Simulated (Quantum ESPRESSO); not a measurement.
# PrO (Fm-3m) in Quantum ESPRESSO: equation of state, part 2 of 2

Quantum ESPRESSO 7.5.

### Step 3. Single point, PBE, collinear spin, ferromagnetic start, 15.72 Å³/atom

pw.in

```
&CONTROL
  calculation = 'scf'
  prefix = 'pwscf'
  outdir = './tmp'
  pseudo_dir = './pseudo'
  tprnfor = .true.
  tstress = .true.
  disk_io = 'nowf'
/
&SYSTEM
  ibrav = 0
  nat = 2
  ntyp = 2
  ecutwfc = 55
  ecutrho = 440
  nbnd = 19
  occupations = 'smearing'
  smearing = 'fd'
  degauss = 0.00367493
  nspin = 2
  starting_magnetization(1) = 0.1538
  starting_magnetization(2) = 0
/
&ELECTRONS
  conv_thr = 4d-10
  electron_maxstep = 120
  mixing_beta = 0.3
/
ATOMIC_SPECIES
Pr   140.9077 Pr.paw.z_13.atompaw.wentzcovitch.v1.2.upf
O     15.9990 O.pbe-n-kjpaw_psl.0.1.UPF
CELL_PARAMETERS angstrom
   0.0000000000    2.5050465798    2.5050465798
   2.5050465798    0.0000000000    2.5050465798
   2.5050465798    2.5050465798    0.0000000000
ATOMIC_POSITIONS crystal
Pr     0.0000000000    0.0000000000    0.0000000000
O      0.5000000000    0.5000000000    0.5000000000
K_POINTS automatic
9 9 9 0 0 0
```

Potentials or basis: SSSP 1.3 efficiency PBE.

Run with:

```bash
$ OMP_NUM_THREADS=1 pw.x -in pw.in > pw.out
```

pw.out:

```text
This program is part of the open-source Quantum ESPRESSO suite
     for quantum simulation of materials; please cite
         "P. Giannozzi et al., J. Phys.:Condens. Matter 21 395502 (2009);
         "P. Giannozzi et al., J. Phys.:Condens. Matter 29 465901 (2017);
         "P. Giannozzi et al., J. Chem. Phys. 152 154105 (2020);
     in publications or presentations arising from this work. More details at

     file Pr.paw.z_13.atompaw.wentzcovitch.v1.2.upf: wavefunction(s)  6S 0P 5D 0D 0F renormalized
     file O.pbe-n-kjpaw_psl.0.1.UPF: wavefunction(s)  2P renormalized
     Message from routine setup:
     using ibrav=0 with symmetry is DISCOURAGED, use correct ibrav instead

     G-vector sticks info
     --------------------
     sticks:   dense  smooth     PW     G-vecs:    dense   smooth      PW
     Sum        1369     673    211                33079    11647    1989

     Using Slab Decomposition

     bravais-lattice index     =            0
     lattice parameter (alat)  =       6.6947  a.u.
     unit-cell volume          =     212.1651 (a.u.)^3
     number of atoms/cell      =            2
     number of atomic types    =            2
     number of electrons       =        19.00
     number of Kohn-Sham states=           19
     kinetic-energy cutoff     =      55.0000  Ry
     charge density cutoff     =     440.0000  Ry
     scf convergence threshold =      4.0E-10
     mixing beta               =       0.3000
     number of iterations used =            8  plain     mixing
     Exchange-correlation= SLA  PW   PBX  PBC
                           (   1   4   3   4   0   0   0)

     celldm(1)=   6.694678  celldm(2)=   0.000000  celldm(3)=   0.000000
     celldm(4)=   0.000000  celldm(5)=   0.000000  celldm(6)=   0.000000

     crystal axes: (cart. coord. in units of alat)
               a(1) = (   0.000000   0.707107   0.707107 )
               a(2) = (   0.707107   0.000000   0.707107 )
               a(3) = (   0.707107   0.707107   0.000000 )

     reciprocal axes: (cart. coord. in units 2 pi/alat)
               b(1) = ( -0.707107  0.707107  0.707107 )
               b(2) = (  0.707107 -0.707107  0.707107 )
               b(3) = (  0.707107  0.707107 -0.707107 )

     PseudoPot. # 1 for Pr read from file:
     Pr.paw.z_13.atompaw.wentzcovitch.v1.2.upf
     Pseudo is Projector augmented-wave + core cor, Zval = 13.0
     Generated using ATOMPAW code
     Shape of augmentation charge: BESSEL
     Using radial grid of 1103 points,  8 beta functions with:
                l(1) =   0
                l(2) =   0
                l(3) =   1
                l(4) =   1
                l(5) =   2
                l(6) =   2
                l(7) =   3
                l(8) =   3
     Q(r) pseudized with 0 coefficients

     PseudoPot. # 2 for O  read from file:
     O.pbe-n-kjpaw_psl.0.1.UPF
     Pseudo is Projector augmented-wave + core cor, Zval =  6.0
     Generated using "atomic" code by A. Dal Corso  v.5.0.99 svn rev. 10869
     Shape of augmentation charge: BESSEL
     Using radial grid of 1095 points,  4 beta functions with:
                l(1) =   0
                l(2) =   0
                l(3) =   1
                l(4) =   1
     Q(r) pseudized with 0 coefficients

     atomic species   valence    mass     pseudopotential
     Pr               13.00   140.90770     Pr( 1.00)
     O                 6.00    15.99900     O ( 1.00)

     Starting magnetic structure
     atomic species   magnetization
     Pr              0.154
     O               0.000

     48 Sym. Ops., with inversion, found

   Cartesian axes

     site n.     atom                  positions (alat units)
         1        Pr     tau(   1) = (   0.0000000   0.0000000   0.0000000  )
         2        O      tau(   2) = (   0.7071068   0.7071068   0.7071068  )

     number of k points=    35  Fermi-Dirac smearing, width (Ry)=  0.0037
                       cart. coord. in units 2pi/alat
        k(    1) = (   0.0000000   0.0000000   0.0000000), wk =   0.0013717
        k(    2) = (   0.0785674   0.0785674  -0.0785674), wk =   0.0109739
        k(    3) = (   0.1571348   0.1571348  -0.1571348), wk =   0.0109739
        k(    4) = (   0.2357023   0.2357023  -0.2357023), wk =   0.0109739
        k(    5) = (   0.3142697   0.3142697  -0.3142697), wk =   0.0109739
        k(    6) = (   0.1571348   0.0000000  -0.0000000), wk =   0.0082305
[... 27 lines left out ...]
        k(   34) = (  -0.0000000  -0.4714045   0.6285394), wk =   0.0329218
        k(   35) = (  -0.0785674  -0.3928371   0.7071068), wk =   0.0329218

     Dense  grid:    33079 G-vectors     FFT dimensions: (  45,  45,  45)

     Smooth grid:    11647 G-vectors     FFT dimensions: (  32,  32,  32)

     Generating pointlists ...
     new r_m :   0.2917 (alat units)  1.9527 (a.u.) for type    1
     new r_m :   0.2917 (alat units)  1.9527 (a.u.) for type    2

     Initial potential from superposition of free atoms

     starting charge      18.9926, renormalised to      19.0000
     Starting wfcs are   36 randomized atomic wfcs

     Self-consistent Calculation

     iteration #  1     ecut=    55.00 Ry     beta= 0.30
     Davidson diagonalization with overlap
     ethr =  1.00E-02,  avg # of iterations =  2.0

     total energy              =    -550.13715526 Ry
     estimated scf accuracy    <       0.45947066 Ry

     total magnetization       =     1.78 Bohr mag/cell
     absolute magnetization    =     1.84 Bohr mag/cell
[... 148 lines left out ...]
     total magnetization       =     2.29 Bohr mag/cell
     absolute magnetization    =     2.41 Bohr mag/cell

     iteration # 17     ecut=    55.00 Ry     beta= 0.30
     Davidson diagonalization with overlap
     ethr =  4.23E-12,  avg # of iterations =  3.3

     Magnetic moment per site  (integrated on atomic sphere of radius R)
     atom   1 (R=0.292)  charge=  9.0436  magn=  2.0051
     atom   2 (R=0.292)  charge=  6.4675  magn= -0.0488

     End of self-consistent calculation

 ------ SPIN UP ------------

          k = 0.0000 0.0000 0.0000 (  1459 PWs)   bands (ev):

   -20.4598  -3.3738  -1.6532  -1.6532  -1.6532  11.3703  11.3703  11.3703
    15.7767  16.0658  16.0658  16.0658  16.5506  16.8457  16.8457  16.8457
    16.8706  16.8706  16.8706

          k = 0.0786 0.0786-0.0786 (  1444 PWs)   bands (ev):

   -20.4268  -3.7676  -1.6709  -1.6709  -1.3622  11.0469  11.1851  11.1851
    15.6060  15.9227  15.9227  16.0677  16.5714  16.6978  16.6978  17.1924
    17.3070  17.3085  17.3085
[... 169 lines left out ...]
          k =-0.0786-0.3928 0.5500 (  1467 PWs)   bands (ev):

   -20.0996  -4.8448  -2.7643  -2.2859  -0.9946  10.1076  10.9826  11.4540
    15.4485  15.5712  15.9668  15.9737  16.0653  16.3930  16.5526  17.6463
    18.4066  20.7918  21.5544

          k = 0.0000-0.3143 0.4714 (  1469 PWs)   bands (ev):

   -20.1318  -4.9387  -2.6101  -2.0795  -0.8802  10.0111  10.5622  11.4925
    15.4228  15.6149  15.8318  15.9777  16.1810  16.3930  16.5556  17.7078
    18.5948  20.5898  20.8079

          k =-0.0786-0.5500 0.7071 (  1456 PWs)   bands (ev):

   -20.0897  -4.2364  -3.0345  -2.4588  -1.6732  11.0139  11.5951  11.7357
    14.2551  15.6510  15.8983  15.9200  16.1522  16.5419  16.5567  16.8010
    19.8486  20.5948  22.2630
[... 7 lines left out ...]
          k =-0.0786-0.3928 0.7071 (  1466 PWs)   bands (ev):

   -20.0837  -4.5418  -2.8150  -2.7881  -1.0575  10.2130  11.5403  11.6270
    15.2954  15.5422  15.9539  15.9621  16.0619  16.3982  16.5549  17.4764
    18.3014  20.3094  22.5264

 ------ SPIN DOWN ----------

          k = 0.0000 0.0000 0.0000 (  1459 PWs)   bands (ev):

   -19.4709  -3.4231  -0.8538  -0.8538  -0.8538  11.3915  11.3915  11.3915
    16.7231  17.1698  17.4585  17.4585  17.4585  17.8851  17.8851  17.8851
    18.0316  18.0316  18.0316

          k = 0.0786 0.0786-0.0786 (  1444 PWs)   bands (ev):

   -19.4355  -3.7120  -0.8703  -0.8703  -0.6748  11.0988  11.2056  11.2056
    16.4626  17.4248  17.4248  17.4960  17.7950  17.8073  17.8073  18.0339
    18.1049  18.2882  18.2882
[... 169 lines left out ...]
          k =-0.0786-0.3928 0.5500 (  1467 PWs)   bands (ev):

   -19.0842  -4.6591  -2.0151  -1.5420  -0.4420  10.1704  11.0550  11.5379
    16.5872  16.8341  17.4355  17.5007  17.5296  17.5786  17.8854  18.5218
    19.1682  21.2353  22.2365

          k = 0.0000-0.3143 0.4714 (  1469 PWs)   bands (ev):

   -19.1188  -4.7413  -1.8504  -1.3156  -0.3508  10.0867  10.6122  11.5792
    16.3776  17.0906  17.4452  17.4505  17.5709  17.5863  17.8970  18.6026
    19.2286  21.0703  21.5262

          k =-0.0786-0.5500 0.7071 (  1456 PWs)   bands (ev):

   -19.0742  -4.1196  -2.3502  -1.6938  -1.0369  11.0641  11.6733  11.8102
    14.8999  17.1867  17.4876  17.5230  17.5433  17.5738  17.9252  18.0666
    20.3147  21.2265  22.6929
[... 7 lines left out ...]
          k =-0.0786-0.3928 0.7071 (  1466 PWs)   bands (ev):

   -19.0674  -4.4052  -2.0865  -2.0347  -0.4596  10.2545  11.6238  11.7157
    16.2626  16.8345  17.4675  17.5054  17.5241  17.5737  17.8521  18.4866
    19.0953  20.7513  23.2091

     the Fermi energy is    15.8743 ev

!    total energy              =    -550.28401039 Ry
     total all-electron energy =      -659.130903 Ry
     estimated scf accuracy    <          3.0E-11 Ry
     smearing contrib. (-TS)   =      -0.00399461 Ry
     internal energy E=F+TS    =    -550.28001577 Ry

     The total energy is F=E-TS. E is the sum of the following terms:
     one-electron contribution =      -3.76542381 Ry
     hartree contribution      =      19.50455519 Ry
     xc contribution           =     -19.76163348 Ry
     ewald contribution        =    -117.22959055 Ry
     one-center paw contrib.   =    -429.02792312 Ry

     total magnetization       =     2.29 Bohr mag/cell
     absolute magnetization    =     2.41 Bohr mag/cell

     convergence has been achieved in  17 iterations

     Forces acting on atoms (cartesian axes, Ry/au):

     atom    1 type  1   force =     0.00000000    0.00000000    0.00000000
     atom    2 type  2   force =    -0.00000000   -0.00000000   -0.00000000

     Total force =     0.000000     Total SCF correction =     0.000000

     Computing stress (Cartesian axis) and pressure

          total   stress  (Ry/bohr**3)                   (kbar)     P=        0.11
   0.00000072   0.00000000   0.00000000            0.11        0.00        0.00
   0.00000000   0.00000072   0.00000000            0.00        0.11        0.00
   0.00000000   0.00000000   0.00000072            0.00        0.00        0.11

=------------------------------------------------------------------------------=
   JOB DONE.
=------------------------------------------------------------------------------=
```

Wall time 83 s (1 thread of Intel Xeon Platinum 8488C (Sapphire Rapids), shared host); peak memory 0.39 GiB.

Results:

```
Free energy                                           : -7486.9954 eV
Pressure                                              : 0.0 GPa
Band gap on the k mesh                                : none (metal or under the smearing width)
Net moment                                            : 2.29 μB per cell
Absolute moment                                       : 2.41 μB per cell
Site moments                                          : Pr +2.01; O -0.05 μB
Valence electrons inside the program's atomic spheres : Pr 9.04; O 6.47
```

Caveat: the magnetic or orbital state may not be the lowest; spin-orbit coupling is left out, which moves the levels of the heavy elements; without U or exact exchange the f levels are misplaced, which can close gaps and shift moments and volumes.

### Step 4. Single point, PBE, collinear spin, ferromagnetic start, 16.05 Å³/atom

Changes to pw.in since step 3:

```diff
@@ -32,5 +32,5 @@
 CELL_PARAMETERS angstrom
-   0.0000000000    2.5050465798    2.5050465798
-   2.5050465798    0.0000000000    2.5050465798
-   2.5050465798    2.5050465798    0.0000000000
+   0.0000000000    2.5223233090    2.5223233090
+   2.5223233090    0.0000000000    2.5223233090
+   2.5223233090    2.5223233090    0.0000000000
 ATOMIC_POSITIONS crystal
```

Run with:

```bash
$ OMP_NUM_THREADS=1 pw.x -in pw.in > pw.out
```

It took 84 s on 1 thread of Intel Xeon Platinum 8488C (Sapphire Rapids), shared host; peak memory 0.41 GiB.

Results (log left out):

```
Free energy                                           : -7486.9911 eV
Pressure                                              : -2.3 GPa
Band gap on the k mesh                                : none (metal or under the smearing width)
Net moment                                            : 2.33 μB per cell
Absolute moment                                       : 2.45 μB per cell
Site moments                                          : Pr +2.04; O -0.05 μB
Valence electrons inside the program's atomic spheres : Pr 9.10; O 6.48
```

Caveat: the magnetic or orbital state may not be the lowest; spin-orbit coupling is left out, which moves the levels of the heavy elements; without U or exact exchange the f levels are misplaced, which can close gaps and shift moments and volumes.

### Step 5. Single point, PBE, collinear spin, ferromagnetic start, 16.37 Å³/atom

Changes to pw.in since step 4:

```diff
@@ -32,5 +32,5 @@
 CELL_PARAMETERS angstrom
-   0.0000000000    2.5223233090    2.5223233090
-   2.5223233090    0.0000000000    2.5223233090
-   2.5223233090    2.5223233090    0.0000000000
+   0.0000000000    2.5393665511    2.5393665511
+   2.5393665511    0.0000000000    2.5393665511
+   2.5393665511    2.5393665511    0.0000000000
 ATOMIC_POSITIONS crystal
```

Run with:

```bash
$ OMP_NUM_THREADS=1 pw.x -in pw.in > pw.out
```

It took 96 s on 1 thread of Intel Xeon Platinum 8488C (Sapphire Rapids), shared host; peak memory 0.41 GiB.

The run converged. Its results:

```
Free energy                                           : -7486.9780 eV
Pressure                                              : -4.3 GPa
Band gap on the k mesh                                : none (metal or under the smearing width)
Net moment                                            : 2.38 μB per cell
Absolute moment                                       : 2.50 μB per cell
Site moments                                          : Pr +2.07; O -0.05 μB
Valence electrons inside the program's atomic spheres : Pr 9.15; O 6.49
```

Caveat: the magnetic or orbital state may not be the lowest; spin-orbit coupling is left out, which moves the levels of the heavy elements; without U or exact exchange the f levels are misplaced, which can close gaps and shift moments and volumes.

### Step 6. Single point, PBE, collinear spin, ferromagnetic start, 16.70 Å³/atom

Changes to pw.in since step 5:

```diff
@@ -32,5 +32,5 @@
 CELL_PARAMETERS angstrom
-   0.0000000000    2.5393665511    2.5393665511
-   2.5393665511    0.0000000000    2.5393665511
-   2.5393665511    2.5393665511    0.0000000000
+   0.0000000000    2.5561840382    2.5561840382
+   2.5561840382    0.0000000000    2.5561840382
+   2.5561840382    2.5561840382    0.0000000000
 ATOMIC_POSITIONS crystal
```

Potentials or basis: SSSP 1.3 efficiency PBE.

Run with:

```bash
$ OMP_NUM_THREADS=1 pw.x -in pw.in > pw.out
```

Run time: 98 s. Hardware: 1 thread of Intel Xeon Platinum 8488C (Sapphire Rapids), shared host; peak memory 0.42 GiB.

It converged, with:

* Free energy: -7486.9573 eV
* Pressure: -6.0 GPa
* Band gap on the k mesh: none (metal or under the smearing width)
* Net moment: 2.42 μB per cell
* Absolute moment: 2.55 μB per cell
* Site moments: Pr +2.11; O -0.05 μB
* Valence electrons inside the program's atomic spheres: Pr 9.20; O 6.50

Caveat: the magnetic or orbital state may not be the lowest; spin-orbit coupling is left out, which moves the levels of the heavy elements; without U or exact exchange the f levels are misplaced, which can close gaps and shift moments and volumes.

### Step 7. Single point, PBE, collinear spin, ferromagnetic start, 17.03 Å³/atom

Changes to pw.in since step 6:

```diff
@@ -32,5 +32,5 @@
 CELL_PARAMETERS angstrom
-   0.0000000000    2.5561840382    2.5561840382
-   2.5561840382    0.0000000000    2.5561840382
-   2.5561840382    2.5561840382    0.0000000000
+   0.0000000000    2.5727831010    2.5727831010
+   2.5727831010    0.0000000000    2.5727831010
+   2.5727831010    2.5727831010    0.0000000000
 ATOMIC_POSITIONS crystal
```

Run with:

```bash
$ OMP_NUM_THREADS=1 pw.x -in pw.in > pw.out
```

It took 1.7 min on 1 thread of Intel Xeon Platinum 8488C (Sapphire Rapids), shared host; peak memory 0.42 GiB.

The run converged. Its results:

* Free energy: -7486.9298 eV
* Pressure: -7.6 GPa
* Band gap on the k mesh: none (metal or under the smearing width)
* Net moment: 2.47 μB per cell
* Absolute moment: 2.60 μB per cell
* Site moments: Pr +2.14; O -0.05 μB
* Valence electrons inside the program's atomic spheres: Pr 9.25; O 6.51

Caveat: the magnetic or orbital state may not be the lowest; spin-orbit coupling is left out, which moves the levels of the heavy elements; without U or exact exchange the f levels are misplaced, which can close gaps and shift moments and volumes.

### Step 8. Equation of state, PBE, collinear spin, ferromagnetic start

This step only gathers the single runs of the series.

Results:

- Equilibrium volume: 15.74 Å³/atom
- Bulk modulus: 117 GPa
- Pressure derivative of the bulk modulus: 5.5 (rough: it moves with the points fitted)

Energy against volume, from the lowest point:
```csv
volume (Å³/atom),energy (meV/atom)
15.392,2.92
15.720,0.00
16.047,2.14
16.375,8.68
16.702,19.03
17.030,32.76
```

Caveat: the magnetic or orbital state may not be the lowest; spin-orbit coupling is left out, which moves the levels of the heavy elements; without U or exact exchange the f levels are misplaced, which can close gaps and shift moments and volumes. The state reached can hang on the start; a lower one may exist.
